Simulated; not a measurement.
# LaTi9O20: frames of a relaxation, La_Ti, charge +0, atoms relaxed at the host's cell

Computed with a plane-wave PAW code (scalar-relativistic, PAW set soft_2): PBEsol, collinear spin, 420 eV cutoff, k-mesh 2×2×2 shifted by half a step.

Positions in Å and forces in eV/Å; free energies count from the last frame.

```
30
Lattice="5.653 1.884 -4.779 -1.884 5.653 4.779 1.884 -5.653 4.779" Properties=species:S:1:pos:R:3:forces:R:3 pbc="T T T" step=1 dE=5.896eV
La    1.884    1.884    4.779    0.000    0.000    0.000
Ti    3.769    0.000    0.000   -0.120    0.351   -0.017
Ti   -1.884    5.653    4.779    0.351    0.120    0.017
Ti    3.769    3.769    0.000   -0.351   -0.120    0.017
Ti    1.884   -1.884    4.779    0.120   -0.351   -0.017
Ti    0.000    1.884    2.390   -0.368    0.025   -0.717
Ti    1.884    0.000    7.169   -0.025   -0.368    0.717
Ti    3.769    1.884    2.390    0.368   -0.025   -0.717
Ti    3.769   -1.884    2.390    0.025    0.368    0.717
Ti    5.653    0.000   -2.390    0.000    0.000    0.000
O     0.000    1.884    4.372   -6.716    0.006   -1.988
O     1.884    0.000   -0.407    0.073   -0.066    0.029
O     3.769    1.884    4.372    6.716   -0.006   -1.988
O     3.769   -1.884    4.372   -0.073    0.066    0.029
O     5.653    0.000   -0.407    0.000    0.000    0.023
O     5.653    1.884   -2.796   -0.009   -0.023    0.158
O     0.000    3.769    1.983   -0.002   -0.065    0.174
O     3.769    0.000    1.983    0.002    0.065    0.174
O     3.769   -3.769    1.983    0.000    0.000    6.787
O     3.769    3.769    1.983    0.009    0.023    0.158
O     1.884   -3.769    5.186   -0.066   -0.073   -0.029
O     1.884    0.000    5.186   -0.006   -6.716    1.988
O     3.769    1.884    0.407    0.066    0.073   -0.029
O     3.769   -1.884    0.407    0.006    6.716    1.988
O     3.769    5.653    0.407    0.000    0.000   -0.023
O     1.884    1.884    2.796    0.000    0.000   -6.787
O     1.884    5.653    2.796    0.023   -0.009   -0.158
O     0.000    0.000    7.576    0.065   -0.002   -0.174
O     5.653   -1.884    2.796   -0.065    0.002   -0.174
O     1.884   -1.884    2.796   -0.023    0.009   -0.158
```

```
30
Lattice="5.653 1.884 -4.779 -1.884 5.653 4.779 1.884 -5.653 4.779" Properties=species:S:1:pos:R:3:forces:R:3 pbc="T T T" step=4 dE=0.455eV
La    1.884    1.884    4.779    0.000    0.000    0.000
Ti    3.776    0.084    0.081    1.237   -0.447   -0.197
Ti   -1.800    5.646    4.698   -0.447   -1.237    0.197
Ti    3.685    3.776   -0.081    0.447    1.237    0.197
Ti    1.877   -1.969    4.860   -1.237    0.447   -0.197
Ti   -0.034    1.809    2.265   -0.205   -0.336    0.533
Ti    1.960   -0.034    7.293    0.336   -0.205   -0.533
Ti    3.803    1.960    2.265    0.205    0.336    0.533
Ti    3.693   -1.850    2.514   -0.336    0.205   -0.533
Ti    5.653    0.000   -2.390    0.000    0.000    0.000
O    -0.216    1.679    4.175    0.275    0.022   -0.666
O     1.958    0.011   -0.304   -0.934    0.131   -0.595
O     3.984    2.089    4.175   -0.275   -0.022   -0.666
O     3.695   -1.895    4.475    0.934   -0.131   -0.595
O     5.653    0.000   -0.364    0.000    0.000    0.654
O     5.586    1.802   -2.898   -0.073    0.833    0.243
O    -0.031    3.651    2.132   -0.119    0.063    0.036
O     3.799    0.118    2.132    0.119   -0.063    0.036
O     3.769   -3.769    2.361    0.000    0.000    0.009
O     3.836    3.851    1.882    0.073   -0.833    0.243
O     1.895   -3.843    5.083    0.131    0.934    0.595
O     2.089   -0.216    5.383   -0.022    0.275    0.666
O     3.758    1.958    0.304   -0.131   -0.934    0.595
O     3.564   -1.669    0.604    0.022   -0.275    0.666
O     3.769    5.653    0.364    0.000    0.000   -0.654
O     1.884    1.884    2.418    0.000    0.000   -0.009
O     1.967    5.586    2.898   -0.833   -0.073   -0.243
O     0.118   -0.031    7.426   -0.063   -0.119   -0.036
O     5.536   -1.854    2.647    0.063    0.119   -0.036
O     1.802   -1.817    2.898    0.833    0.073   -0.243
```

```
30
Lattice="5.653 1.884 -4.779 -1.884 5.653 4.779 1.884 -5.653 4.779" Properties=species:S:1:pos:R:3:forces:R:3 pbc="T T T" step=11 dE=0.000eV
La    1.884    1.884    4.779    0.000    0.000    0.000
Ti    3.797    0.030    0.092    0.007   -0.004   -0.008
Ti   -1.854    5.625    4.687   -0.004   -0.007    0.008
Ti    3.738    3.797   -0.092    0.004    0.007    0.008
Ti    1.857   -1.915    4.871   -0.007    0.004   -0.008
Ti   -0.038    1.812    2.267    0.002   -0.005    0.000
Ti    1.956   -0.038    7.291    0.005    0.002    0.000
Ti    3.806    1.956    2.267   -0.002    0.005    0.000
Ti    3.697   -1.847    2.512   -0.005   -0.002    0.000
Ti    5.653    0.000   -2.390    0.000    0.000    0.000
O    -0.193    1.510    4.130   -0.001   -0.001   -0.001
O     1.887    0.073   -0.343    0.007    0.000    0.000
O     3.961    2.259    4.130    0.001    0.001   -0.001
O     3.766   -1.958    4.437   -0.007    0.000    0.000
O     5.653    0.000   -0.292    0.000    0.000    0.009
O     5.435    1.806   -2.921    0.001    0.011   -0.003
O    -0.098    3.667    2.137    0.001    0.001    0.002
O     3.867    0.102    2.137   -0.001   -0.001    0.002
O     3.769   -3.769    2.344    0.000    0.000   -0.002
O     3.987    3.848    1.859   -0.001   -0.011   -0.003
O     1.958   -3.771    5.122    0.000   -0.007    0.000
O     2.259   -0.193    5.429    0.001   -0.001    0.001
O     3.695    1.887    0.343    0.000    0.007    0.000
O     3.394   -1.692    0.649   -0.001    0.001    0.001
O     3.769    5.653    0.292    0.000    0.000   -0.009
O     1.884    1.884    2.436    0.000    0.000    0.002
O     1.963    5.435    2.921   -0.011    0.001    0.003
O     0.102   -0.098    7.422   -0.001    0.001   -0.002
O     5.552   -1.786    2.642    0.001   -0.001   -0.002
O     1.806   -1.666    2.921    0.011   -0.001    0.003
```

Caveats: a carrier lies in a band of the host or at its edge, so the energy may hold band filling.

Cost: 5 timed runs behind this needed 1.9 s to 1.9 min of wall time each (median 12 s), on 8 threads of Arm Neoverse V1. Of these: PBEsol single point (30 atoms), 1.9 s; PBEsol cell relaxation (6 atoms), 12 s; PBEsol phonon run, 59 s; PBEsol relaxation (30 atoms), 1.9 min. Launch command: `dft run input.yaml --threads 8 --pin off --max-ram 16384MiB --backend cpu --events-out ev --progress --plain --runs-dir out`. This isn't a like-for-like benchmark. The machines were shared with other jobs. The program was a development build.
